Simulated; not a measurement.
# CdHg2 under strains and displacements

Computed with DFT PBE, scalar-relativistic, plane waves, PAW.

Settings: cutoff 420 eV, Γ-centred mesh 14×14×14 on the computed 3-atom cell, Gaussian smearing of 0.10 eV; no spin polarisation.

Reference cell:

```yaml
crystal:
  lattice:
    - [-2.05286, 2.05287, 4.49223]
    - [2.05286, -2.05287, 4.49223]
    - [2.05286, 2.05287, -4.49223]
  atoms:
    - { symbol: Cd, position: [0.00000, 0.00000, 0.00000] }
    - { symbol: Hg, position: [0.33328, 0.33328, 0.00000] }
    - { symbol: Hg, position: [0.66672, 0.66672, 0.00000] }
```

Each variant moves atoms of this cell by the vectors given, if any (Å), and then applies a symmetric strain (tensor components, Cartesian axes). The reference cell isn't relaxed at this level. Energies are per atom at zero smearing, counted from the lowest variant. Pressure is positive in compression.

1. strain (xx yy zz yz xz xy, %) -4.06 -4.23 -2.65 0.00 -0.53 0.00; moves: Cd1 (0.028, 0.000, -0.002); Hg2 (-0.041, 0.000, -0.002); Hg3 (0.013, 0.000, 0.003)
2. strain (xx yy zz yz xz xy, %) 0.43 0.43 -1.07 0.00 0.00 0.00; moves: Hg2 (0.000, 0.000, -0.073); Hg3 (0.000, 0.000, 0.073)
3. strain (xx yy zz yz xz xy, %) -3.06 -3.06 -1.56 0.00 0.00 0.00; moves: Hg2 (0.000, 0.000, 0.184); Hg3 (0.000, 0.000, -0.184)
4. strain (xx yy zz yz xz xy, %) 0.70 0.70 2.20 0.00 0.00 0.00; moves: Hg2 (0.000, 0.000, 0.184); Hg3 (0.000, 0.000, -0.184)

| result | ΔE (meV/atom) | P (GPa) | largest force (eV/Å) |
| --- | --- | --- | --- |
| A | 68.4 | 0.96 | 1.43 |
| B | 115.4 | 5.21 | 2.26 |
| C | 19.5 | 4.18 | 0.11 |
| D | 0.0 | -0.02 | 0.38 |

Problem. Which variant gave which result?

Solution. A is 4, B is 3, C is 1, D is 2.

Spin–orbit coupling is left out, which can shift energies with elements as heavy as these.

Time and hardware: 4 timed runs behind this (PBE single point; inputs of 3 atoms) needed 11 to 52 s of wall time each, on one thread (processor not recorded). The program was a development build.
